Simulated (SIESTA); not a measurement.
The system is SiRu.

```
Ru Si
1.0
     2.91612    0.00000    0.00000
     0.00000    2.91612    0.00000
     0.00000    0.00000    2.91612
Ru Si
1 1
Direct
  0.00000 0.00000 0.00000
  0.50000 0.50000 0.50000
```

The cell comes from a database or a generator and needn't be the stable form of this composition.

Base run:

```yaml
Program: SIESTA 5.4.2
Functional: PBEsol
Potentials_or_basis: PseudoDojo 0.4 standard (PBEsol files)
Basis: DZP (energy shift 0.003 Ry; two zetas on semicore shells)
Grid_cutoff: 800 Ry
Energy_shift: 0.003 Ry
k_mesh: 9 × 9 × 9
Occupations: fermi-dirac, width 0.05 eV
Spin: no spin polarisation
```

Its results: band gap on the k mesh none (metal or under the smearing width); pressure 1.2 GPa.

**Question.** The run is repeated on the same cell with these changes: functional from PBEsol to LDA; potentials or basis from PseudoDojo 0.4 standard (PBEsol files) to PseudoDojo 0.4 standard (LDA files). What comes out?

**Answer.** Band gap on the k mesh none (metal or under the smearing width); pressure -3.4 GPa.

Caveats: the basis of atomic orbitals isn't converged, which shifts pressures, moduli and gaps.

Wall-clock times with 2 atoms in the input: PBEsol band structure, 3.4 min; LDA band structure, 3.6 min. They ran on one thread of Intel Xeon at 2.5 GHz (Skylake/Cascade Lake). Launch command: `siesta < SiRu.fdf > SiRu.out 2>&1`. The times give a sense of scale, and aren't a controlled comparison. The hosts were shared with other jobs.
